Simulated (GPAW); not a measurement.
# Ru (P6_3/mmc) in GPAW: settings compared

One crystal, Ru, is run at these levels: vdW-DF, SOGGA; tasks: equation of state, band structure.

All numbers are computed with GPAW 26.7.0; they aren't measurements. Logs are shortened: lines on timing, memory, paths and dates and some standing lists are left out, and cuts for length are marked. The log counts tension as positive stress, the text compression.

### 1 The structure

The structure is hexagonal, space group P6_3/mmc (No. 194). Conventional cell: a = 2.706 Å, b = 2.706 Å, c = 4.282 Å, α = 90.00°, β = 90.00°, γ = 120.00°. Ru (site symmetry -6m2) has 12 Ru at 2.65 to 2.71 Å as nearest neighbours.

### 2 Equation of state, vdW-DF

File run.py:

```python
from ase.eos import EquationOfState
from ase.io import Trajectory, read
from ase.units import GPa
from gpaw import GPAW, PW

atoms = read('Ru.cif')

traj = Trajectory('eos.traj', 'w')
volumes, energies = [], []
for x in [0.94, 0.96, 0.98, 1.0, 1.02, 1.04, 1.06]:
    a = atoms.copy()
    a.set_cell(atoms.cell * x**(1 / 3), scale_atoms=True)
    calc = GPAW(mode=PW(600),
                xc={'name': 'vdW-DF', 'backend': 'libvdwxc'},
                kpts={'size': (8, 8, 5), 'gamma': True},
                occupations={'name': 'fermi-dirac', 'width': 0.05},
                nbands=29,
                convergence={'density': 1e-05, 'energy': 1e-05},
                maxiter=150,
                txt=f'eos-{x:.2f}.txt')
    a.calc = calc
    energies.append(a.get_potential_energy(force_consistent=True))
    volumes.append(a.get_volume())
    calc.write(f'eos-{x:.2f}.gpw')
    traj.write(a)
    print(f'{x:.2f} {volumes[-1]:10.4f} A^3 {energies[-1]:14.6f} eV', flush=True)

v0, e0, B = EquationOfState(volumes, energies, eos='birchmurnaghan').fit()
print(f'V0 = {v0:.4f} A^3, E0 = {e0:.6f} eV, B0 = {B / GPa:.2f} GPa')
```

File Ru.cif:

```cif
data_Ru
_cell_length_a 2.70580000
_cell_length_b 2.70580000
_cell_length_c 4.28190000
_cell_angle_alpha 90.00000000
_cell_angle_beta 90.00000000
_cell_angle_gamma 120.00000000
_space_group_name_H-M_alt 'P1'
_space_group_name_Hall 'P 1'
_space_group_IT_number 1
loop_
_space_group_symop_operation_xyz
'x,y,z'
loop_
_atom_site_label
_atom_site_type_symbol
_atom_site_symmetry_multiplicity
_atom_site_Wyckoff_symbol
_atom_site_fract_x
_atom_site_fract_y
_atom_site_fract_z
_atom_site_occupancy
Ru1 Ru 1 a 0.6666666667 0.3333333333 0.7500000000 1
Ru2 Ru 1 a 0.3333333333 0.6666666667 0.2500000000 1
```

Potentials or basis: GPAW PAW data sets (gpaw-data 1.2.1), pw.

Launch:

```console
$ OMP_NUM_THREADS=1 python run.py
```

Output:

```text
__  _  _
 | _ |_)|_||  |
 |__||  | ||/\| - 26.7.0

Input parameters:
  mode=PW(ecut=600.0),
  convergence={'density': 1e-05, 'energy': 1e-05},
  kpts=MonkhorstPack(size=(8, 8, 5), gamma=True),
  maxiter=150,
  nbands=29,
  occupations=Occupations(name='fermi-dirac', width=0.05),
  xc=XC(name='vdW-DF', backend='libvdwxc')

Diagonalizing LCAO Hamiltonian
Converting LCAO to pw mode

          Ru

        Ru

Atoms  # Å, Bohr magnetons
|   | symbol |         x |        y |        z |    initial magnetic moments |
|---|--------|-----------|----------|----------|-----------------------------|
| 0 |     Ru |  1.325282 | 0.765152 | 3.145867 | ( 0.0000,  0.0000,  0.0000) |
| 1 |     Ru | -0.000000 | 1.530304 | 1.048622 | ( 0.0000,  0.0000,  0.0000) |

Unit cell  # Å
| periodic |         x |        y |        z |  lengths |     angles |
|----------|-----------|----------|----------|----------|------------|
|      yes |  2.650564 | 0.000000 | 0.000000 | 2.650564 |  90.000000 |
|      yes | -1.325282 | 2.295456 | 0.000000 | 2.650564 |  90.000000 |
|      yes |  0.000000 | 0.000000 | 4.194490 | 4.194490 | 120.000000 |

Number of symmetries: 12
Symmetry operations  # r_c * U_cc + t_c -> r_c
|    | kind |            matrix            |
|----|------|------------------------------|
|  0 |  σ   |  1, 1, 0,  0,-1, 0,  0, 0, 1 |
|  1 |  S6  |  1, 1, 0, -1, 0, 0,  0, 0,-1 |
|  2 |  E   |  1, 0, 0,  0, 1, 0,  0, 0, 1 |
|  3 |  C2  |  1, 0, 0, -1,-1, 0,  0, 0,-1 |
|  4 |  C2  |  0, 1, 0,  1, 0, 0,  0, 0,-1 |
|  5 |  C3  |  0, 1, 0, -1,-1, 0,  0, 0, 1 |
|  6 |  S6  |  0,-1, 0,  1, 1, 0,  0, 0,-1 |
|  7 |  σ   |  0,-1, 0, -1, 0, 0,  0, 0, 1 |
|  8 |  σ   | -1, 0, 0,  1, 1, 0,  0, 0, 1 |
|  9 |  i   | -1, 0, 0,  0,-1, 0,  0, 0,-1 |
| 10 |  C3  | -1,-1, 0,  1, 0, 0,  0, 0, 1 |
| 11 |  C2  | -1,-1, 0,  0, 1, 0,  0, 0,-1 |

BZ-sampling:
  Number of BZ points: 320
  Number of IBZ points: 40

  Monkhorst-Pack size: [8, 8, 5]
  Monkhorst-Pack shift: [0.0625, 0.0625, 0.0]

K-points  # in reciprocal-cell coordinates
|     |                                coordinates |     weight |
|-----|--------------------------------------------|------------|
|   0 | (  0.00000000,   0.00000000,   0.00000000) | 0.00312500 |
|   1 | (  0.00000000,   0.00000000,   0.20000000) | 0.00625000 |
|   2 | (  0.00000000,   0.00000000,   0.40000000) | 0.00625000 |
|   3 | (  0.12500000,   0.00000000,  -0.40000000) | 0.01875000 |
|   4 | (  0.12500000,   0.00000000,  -0.20000000) | 0.01875000 |
|   5 | (  0.12500000,   0.00000000,   0.00000000) | 0.01875000 |
|   6 | (  0.12500000,   0.00000000,   0.20000000) | 0.01875000 |
|   7 | (  0.12500000,   0.00000000,   0.40000000) | 0.01875000 |
|   8 | (  0.25000000,  -0.12500000,   0.00000000) | 0.01875000 |
|   9 | (  0.25000000,  -0.12500000,   0.20000000) | 0.03750000 |
| ... |                                            |            |
|  39 | (  0.50000000,   0.50000000,   0.40000000) | 0.01875000 |

Plane wave coefficients: 868
Cutoff: 600.0 eV

Spin-components: 1 (collinear spins)
Bands:           29
Projectors:      12
Spin-degeneracy: 2
Datatype:        complex128

Parallelization:
  kpt:    1
  domain: 1
  band:   1

Density:
  Valence electrons: 32.0
  Components: 1
  Grid points: [15 15 24]
  Charge: 0.0  # |e|

Potential:
  Grid points: [15 15 24]

species:
  Ru:
    name:    Ruthenium
    Z:       44.0
    valence: 16
    core:    28
    charge:  0.0  # [|e|]
    compensation charges:
      type: gauss
      rc: 0.39  # [Å]
      lmax: 2
    cutoffs:
      filter: 2.16  # [Å]
      core: 1.30  # [Å]
    projectors
    | kind |    occ | energy [eV] | rcut [Å] |
    |------|--------|-------------|----------|
    |   4s |  2.000 |     -76.253 |    1.281 |
    |   5s |  1.000 |      -4.137 |    1.281 |
    |   4p |  6.000 |     -46.367 |    1.286 |
    |   5p |  0.000 |      -0.879 |    1.286 |
    |   4d |  7.000 |      -5.145 |    1.254 |
    |    d |        |      22.067 |    1.254 |

    Using partial waves for Ru as LCAO basis

Reference energy: -246501.643973  # eV

eigensolver:
  PPCG
  Converge bands: occupied
  niter=2

density mixing:
  MSR1-Mixer
  Pratt-step length: 0.05
  Maximum mixing coefficient: 0.75
  Old densities: 10
  SVD Regularization: 0.005
  Good broyden scale: 1.0
  Trust region scale: 1.0
  Backstep threshold: 4.0
  History deletion threshold: 6.0
  Fourier metric: weight=20.0, sigma=0.015

occupation numbers:
  Fermi-Dirac:
    width: 0.0500  # eV

poisson solver:
  ecut: 4800.0  # eV

xc functional:
  name: vdW-DF with libvdwxc
  Mode: serial
  Semilocal: GGA_X_PBE_R+LDA_C_PW with 2 nearest neighbor stencil
  Local blocksize: 30 x 30 x 48
  PAW datasets: revPBE

convergence criteria:
- Maximum integral of absolute [dens]ity change: 1e-05 electrons / valence electron
- Maximum [total energy] change in last 3 cyles: 1e-05 eV / valence electron
- Maximum integral of absolute [eigenst]ate change: 4e-08 eV^2 / valence electron
maximum number of iterations: 150

SCF iterations
|iter     | |      energy | eigst |  dens |
|---------|-|-------------|-------|-------|
|iter:   1| | -115.811282 | +0.13 |       |
|iter:   2| | -115.577702 | -2.75 | -1.16 |
|iter:   3| | -114.675929 | -1.84 | -1.21 |
|iter:   4| | -114.673084 | -3.82 | -2.17 |
|iter:   5| | -114.673573 | -3.76 | -2.43 |
|iter:   6| | -114.673624 | -5.90 | -3.49 |
|iter:   7| | -114.673635c| -6.64 | -3.81 |
|iter:   8| | -114.673635c| -7.51c| -4.99 |
|iter:   9| | -114.673635c| -8.39c| -5.49c|

Converged in 9 steps
Energy contributions relative to reference atoms: (reference = -246501.643973)

Energy contributions:
  Kinetic:          30.664810
  Coulomb:         -32.932933
  Zero:             -0.827709
  External:          0.000000
  Xc:             -111.573597
  Entropy:          -0.008414
  Spinorbit:         0.000000
  ----------------------------
  Free energy:    -114.677842
  Extrapolated:   -114.673635

dipole moment: (0.000000, 0.000000, 0.000001)  # |e|*Ang

Fermi level: 14.663
Eigenvalues  # (at kpt = [0.000, 0.000, 0.000])
| band index |      eig [eV] | occ [0-2] |
|------------|---------------|-----------|
|          0 |       -58.627 |     2.000 |
|        ... |               |           |
|          9 |         8.155 |     2.000 |
|         10 |        11.847 |     2.000 |
|         11 |        11.847 |     2.000 |
|         12 |        12.031 |     2.000 |
|         13 |        12.578 |     2.000 |
|         14 |        12.578 |     2.000 |
|         15 |        13.130 |     2.000 |
|         16 |        13.130 |     2.000 |
|         17 |        15.905 |     0.000 |
|         18 |        15.905 |     0.000 |
|         19 |        16.368 |     0.000 |
|         20 |        25.851 |     0.000 |
|         21 |        30.244 |     0.000 |
|         22 |        33.045 |     0.000 |
|         23 |        33.751 |     0.000 |
|         24 |        39.084 |     0.000 |
|        ... |               |           |
|         28 |        40.603 |     0.000 |

No gap
No difference between direct/indirect transitions
# Writing to eos-0.94.gpw (mode='')
```

It took 93 s on 1 thread of Intel Xeon Platinum 8259CL at 2.50GHz (Skylake/Cascade Lake), shared host; peak memory 0.19 GiB.

What came out:

| Property | Result |
| --- | --- |
| Equilibrium volume | 14.47 Å³/atom (rough: see the caveat) |
| Bulk modulus at fixed shape and positions | 263 GPa (rough) |

Energy against volume, from the lowest point:
| volume (Å³/atom) | energy (meV/atom) |
| --- | --- |
| 12.760 | 210.20 |
| 13.032 | 142.58 |
| 13.303 | 89.92 |
| 13.575 | 50.66 |
| 13.846 | 23.43 |
| 14.118 | 6.89 |
| 14.389 | 0.00 |

Caveat: the minimum lies near or beyond the end of the volumes run; the cell was scaled at fixed shape and fractional positions, which overstates the stiffness of a crystal with free parameters, most of all of layers and chains; the PAW data sets were made with another functional, which shifts forces and pressure a little.

### 3 Band structure, SOGGA, spin-orbit coupling, no magnetisation

File run.py:

```python
import numpy as np
from ase.dft.bandgap import bandgap
from ase.io import read, write
from ase.units import GPa
from gpaw import GPAW, PW, setup_paths
from gpaw.spinorbit import soc_eigenstates

setup_paths.insert(0, '.')

atoms = read('Ru.cif')

calc = GPAW(mode=PW(600),
            xc='GGA_X_SOGGA+GGA_C_PBE_SOL',
            kpts={'size': (8, 8, 5), 'gamma': True},
            occupations={'name': 'fermi-dirac', 'width': 0.05},
            nbands=29,
            convergence={'density': 1e-05, 'energy': 1e-05},
            maxiter=150,
            txt='gpaw.txt')
atoms.calc = calc
energy = atoms.get_potential_energy()
forces = atoms.get_forces()
stress = atoms.get_stress()
calc.write('gs.gpw')
write('result.traj', atoms)
print(f'Energy: {energy:.6f} eV')
print('Forces (eV/A):')
print(forces.round(4))
print('Stress (GPa):', (stress / GPa).round(3))
print('Fermi level:', round(calc.get_fermi_level(), 4), 'eV')
print(f'Gap: {bandgap(calc)[0]:.4f} eV, direct: {bandgap(calc, direct=True)[0]:.4f} eV')

path = atoms.cell.bandpath('GMKGALHA,LM,KH', npoints=100, eps=1e-4)
bs_calc = calc.fixed_density(kpts=path, symmetry='off', nbands=40,
                             convergence={'bands': 'CBM+6.0', 'eigenstates': 1e-6}, txt='bands.txt')
bs = bs_calc.band_structure()
bs.write('bs.json')
print(f'Gap on the path: {bandgap(bs_calc)[0]:.4f} eV')

soc = soc_eigenstates(bs_calc, theta=90, phi=0)
np.savetxt('soc_bands.dat', soc.eigenvalues(), fmt='%.4f')
mesh = soc_eigenstates('gs.gpw', theta=90, phi=0)
np.savetxt('soc_mesh.dat', mesh.eigenvalues(), fmt='%.4f')
print('Fermi level with spin-orbit coupling:', round(mesh.fermi_level, 4), 'eV')
```

File Ru.cif:

```cif
data_Ru
_cell_length_a 2.70580000
_cell_length_b 2.70580000
_cell_length_c 4.28190000
_cell_angle_alpha 90.00000000
_cell_angle_beta 90.00000000
_cell_angle_gamma 120.00000000
_space_group_name_H-M_alt 'P6_3/mmc'
_space_group_name_Hall '-P 6c 2c'
_space_group_IT_number 194
loop_
_space_group_symop_operation_xyz
'x,y,z'
'-x,-y,-z'
'x-y,x,z+1/2'
'-x+y,-x,-z+1/2'
'-y,x-y,z'
'y,-x+y,-z'
'-x,-y,z+1/2'
'x,y,-z+1/2'
'-x+y,-x,z'
'x-y,x,-z'
'y,-x+y,z+1/2'
'-y,x-y,-z+1/2'
'-y,-x,-z+1/2'
'y,x,z+1/2'
'-x,-x+y,-z'
'x,x-y,z'
'-x+y,y,-z+1/2'
'x-y,-y,z+1/2'
'y,x,-z'
'-y,-x,z'
'x,x-y,-z+1/2'
'-x,-x+y,z+1/2'
'x-y,-y,-z'
'-x+y,y,z'
loop_
_atom_site_label
_atom_site_type_symbol
_atom_site_symmetry_multiplicity
_atom_site_Wyckoff_symbol
_atom_site_fract_x
_atom_site_fract_y
_atom_site_fract_z
_atom_site_occupancy
Ru1 Ru 2 c 0.6666666667 0.3333333333 0.7500000000 1
```

Potentials or basis: PAW data sets generated in the run's folder for this functional, pw.

Launch:

```console
$ gpaw-setup -f GGA_X_SOGGA+GGA_C_PBE_SOL Ru
$ OMP_NUM_THREADS=1 python run.py
```

gpaw.txt:

```text
__  _  _
 | _ |_)|_||  |
 |__||  | ||/\| - 26.7.0

Input parameters:
  mode=PW(ecut=600.0),
  convergence={'density': 1e-05, 'energy': 1e-05},
  kpts=MonkhorstPack(size=(8, 8, 5), gamma=True),
  maxiter=150,
  nbands=29,
  occupations=Occupations(name='fermi-dirac', width=0.05),
  xc=XC(name='GGA_X_SOGGA+GGA_C_PBE_SOL')

Diagonalizing LCAO Hamiltonian
Converting LCAO to pw mode

          Ru

        Ru

Atoms  # Å, Bohr magnetons
|   | symbol |         x |        y |        z |    initial magnetic moments |
|---|--------|-----------|----------|----------|-----------------------------|
| 0 |     Ru |  1.352900 | 0.781097 | 3.211425 | ( 0.0000,  0.0000,  0.0000) |
| 1 |     Ru | -0.000000 | 1.562194 | 1.070475 | ( 0.0000,  0.0000,  0.0000) |

Unit cell  # Å
| periodic |         x |        y |        z |  lengths |     angles |
|----------|-----------|----------|----------|----------|------------|
|      yes |  2.705800 | 0.000000 | 0.000000 | 2.705800 |  90.000000 |
|      yes | -1.352900 | 2.343292 | 0.000000 | 2.705800 |  90.000000 |
|      yes |  0.000000 | 0.000000 | 4.281900 | 4.281900 | 120.000000 |

Number of symmetries: 12
Symmetry operations  # r_c * U_cc + t_c -> r_c
|    | kind |            matrix            |
|----|------|------------------------------|
|  0 |  σ   |  1, 1, 0,  0,-1, 0,  0, 0, 1 |
|  1 |  S6  |  1, 1, 0, -1, 0, 0,  0, 0,-1 |
|  2 |  E   |  1, 0, 0,  0, 1, 0,  0, 0, 1 |
|  3 |  C2  |  1, 0, 0, -1,-1, 0,  0, 0,-1 |
|  4 |  C2  |  0, 1, 0,  1, 0, 0,  0, 0,-1 |
|  5 |  C3  |  0, 1, 0, -1,-1, 0,  0, 0, 1 |
|  6 |  S6  |  0,-1, 0,  1, 1, 0,  0, 0,-1 |
|  7 |  σ   |  0,-1, 0, -1, 0, 0,  0, 0, 1 |
|  8 |  σ   | -1, 0, 0,  1, 1, 0,  0, 0, 1 |
|  9 |  i   | -1, 0, 0,  0,-1, 0,  0, 0,-1 |
| 10 |  C3  | -1,-1, 0,  1, 0, 0,  0, 0, 1 |
| 11 |  C2  | -1,-1, 0,  0, 1, 0,  0, 0,-1 |

BZ-sampling:
  Number of BZ points: 320
  Number of IBZ points: 40

  Monkhorst-Pack size: [8, 8, 5]
  Monkhorst-Pack shift: [0.0625, 0.0625, 0.0]

K-points  # in reciprocal-cell coordinates
|     |                                coordinates |     weight |
|-----|--------------------------------------------|------------|
|   0 | (  0.00000000,   0.00000000,   0.00000000) | 0.00312500 |
|   1 | (  0.00000000,   0.00000000,   0.20000000) | 0.00625000 |
|   2 | (  0.00000000,   0.00000000,   0.40000000) | 0.00625000 |
|   3 | (  0.12500000,   0.00000000,  -0.40000000) | 0.01875000 |
|   4 | (  0.12500000,   0.00000000,  -0.20000000) | 0.01875000 |
|   5 | (  0.12500000,   0.00000000,   0.00000000) | 0.01875000 |
|   6 | (  0.12500000,   0.00000000,   0.20000000) | 0.01875000 |
|   7 | (  0.12500000,   0.00000000,   0.40000000) | 0.01875000 |
|   8 | (  0.25000000,  -0.12500000,   0.00000000) | 0.01875000 |
|   9 | (  0.25000000,  -0.12500000,   0.20000000) | 0.03750000 |
| ... |                                            |            |
|  39 | (  0.50000000,   0.50000000,   0.40000000) | 0.01875000 |

Plane wave coefficients: 929
Cutoff: 600.0 eV

Spin-components: 1 (collinear spins)
Bands:           29
Projectors:      12
Spin-degeneracy: 2
Datatype:        complex128

Parallelization:
  kpt:    1
  domain: 1
  band:   1

Density:
  Valence electrons: 32.0
  Components: 1
  Grid points: [16 16 25]
  Charge: 0.0  # |e|

Potential:
  Grid points: [16 16 25]

species:
  Ru:
    name:    Ruthenium
    Z:       44.0
    valence: 16
    core:    28
    charge:  0.0  # [|e|]
    compensation charges:
      type: gauss
      rc: 0.39  # [Å]
      lmax: 2
    cutoffs:
      filter: 2.16  # [Å]
      core: 1.30  # [Å]
    projectors
    | kind |    occ | energy [eV] | rcut [Å] |
    |------|--------|-------------|----------|
    |   4s |  2.000 |     -76.272 |    1.281 |
    |   5s |  1.000 |      -4.281 |    1.281 |
    |   4p |  6.000 |     -46.399 |    1.286 |
    |   5p |  0.000 |      -0.884 |    1.286 |
    |   4d |  7.000 |      -5.229 |    1.254 |
    |    d |        |      21.982 |    1.254 |

    Using partial waves for Ru as LCAO basis

Reference energy: -246363.077999  # eV

eigensolver:
  PPCG
  Converge bands: occupied
  niter=2

density mixing:
  MSR1-Mixer
  Pratt-step length: 0.05
  Maximum mixing coefficient: 0.75
  Old densities: 10
  SVD Regularization: 0.005
  Good broyden scale: 1.0
  Trust region scale: 1.0
  Backstep threshold: 4.0
  History deletion threshold: 6.0
  Fourier metric: weight=20.0, sigma=0.015

occupation numbers:
  Fermi-Dirac:
    width: 0.0500  # eV

poisson solver:
  ecut: 4800.0  # eV

xc functional:
  name: GGA_X_SOGGA+GGA_C_PBE_SOL with 2 nearest neighbor stencil

convergence criteria:
- Maximum integral of absolute [dens]ity change: 1e-05 electrons / valence electron
- Maximum [total energy] change in last 3 cyles: 1e-05 eV / valence electron
- Maximum integral of absolute [eigenst]ate change: 4e-08 eV^2 / valence electron
maximum number of iterations: 150

SCF iterations
|iter     | |      energy | eigst |  dens |
|---------|-|-------------|-------|-------|
|iter:   1| |  -22.727361 | +0.20 |       |
|iter:   2| |  -22.359753 | -2.62 | -1.06 |
|iter:   3| |  -20.968942 | -1.59 | -1.11 |
|iter:   4| |  -20.961561 | -3.97 | -2.11 |
|iter:   5| |  -20.958785 | -4.14 | -2.38 |
|iter:   6| |  -20.958801 | -6.40 | -3.59 |
|iter:   7| |  -20.958806c| -7.01 | -3.94 |
|iter:   8| |  -20.958806c| -7.68c| -4.74 |
|iter:   9| |  -20.958806c| -8.15c| -5.10c|

Converged in 9 steps
Energy contributions relative to reference atoms: (reference = -246363.077999)

Energy contributions:
  Kinetic:         -10.911130
  Coulomb:           3.026161
  Zero:             -0.383769
  External:          0.000000
  Xc:              -12.685395
  Entropy:          -0.009345
  Spinorbit:         0.000000
  ----------------------------
  Free energy:     -20.963479
  Extrapolated:    -20.958806

dipole moment: (0.000000, 0.000000, 0.000001)  # |e|*Ang

Fermi level: 13.272
Eigenvalues  # (at kpt = [0.000, 0.000, 0.000])
| band index |      eig [eV] | occ [0-2] |
|------------|---------------|-----------|
|          0 |       -59.755 |     2.000 |
|        ... |               |           |
|          9 |         7.114 |     2.000 |
|         10 |        10.705 |     2.000 |
|         11 |        10.705 |     2.000 |
|         12 |        10.875 |     2.000 |
|         13 |        11.386 |     2.000 |
|         14 |        11.386 |     2.000 |
[... 8 lines left out ...]
|         23 |        31.807 |     0.000 |
|         24 |        36.570 |     0.000 |
|        ... |               |           |
|         28 |        38.298 |     0.000 |

No gap
No difference between direct/indirect transitions

Forces  # eV/Ang
|        x |        y |        z |
|----------|----------|----------|
|  0.00000 | -0.00000 | -0.00007 |  # Ru   0
| -0.00000 |  0.00000 |  0.00007 |  # Ru   1

Stress tensor  # eV/Ang^3
|         x |         y |        z |
|-----------|-----------|----------|
|  0.046215 | -0.000000 | 0.000000 |
| -0.000000 |  0.046215 | 0.000000 |
|  0.000000 |  0.000000 | 0.053357 |

# Writing to gs.gpw (mode='')
```

Run time: 37 s. Hardware: 1 thread of Intel Xeon Platinum 8259CL at 2.50GHz (Skylake/Cascade Lake), shared host; peak memory 0.3 GiB.

What came out:

```
Free energy             : -20.9635 eV
Pressure                : -7.8 GPa
Band gap along the path : none (metal or under the smearing width)
```

Levels at the corners of the path, in eV from the Fermi level:
```
point  band 29  band 30  band 31  band 32  band 33  band 34  band 35  band 36
    Γ    -1.75    -1.75    -1.42    -1.42    -1.27    -1.27     1.11     1.11
    M    -1.50    -1.50     1.45     1.45     1.80     1.80     2.00     2.00
    K    -1.05    -1.05     0.95     0.95     1.10     1.10     1.46     1.46
    Γ    -1.75    -1.75    -1.42    -1.42    -1.27    -1.27     1.11     1.11
    A    -2.61    -2.61    -2.61    -2.61     0.53     0.53     0.53     0.53
    L     0.46     0.46     0.46     0.46     1.71     1.71     1.71     1.71
    H    -1.27    -1.27    -1.06    -1.06     1.22     1.22     1.27     1.27
    A    -2.61    -2.61    -2.61    -2.61     0.53     0.53     0.53     0.53
    L     0.46     0.46     0.46     0.46     1.71     1.71     1.71     1.71
    M    -1.50    -1.50     1.45     1.45     1.80     1.80     2.00     2.00
    K    -1.05    -1.05     0.95     0.95     1.10     1.10     1.46     1.46
    H    -1.27    -1.27    -1.06    -1.06     1.22     1.22     1.27     1.27
```

Caveat: spin-orbit coupling was added after a scalar SCF, so levels and gaps hold it while energy, forces, pressure and moments don't; this program's spin-orbit splittings come out too wide for heavy elements.
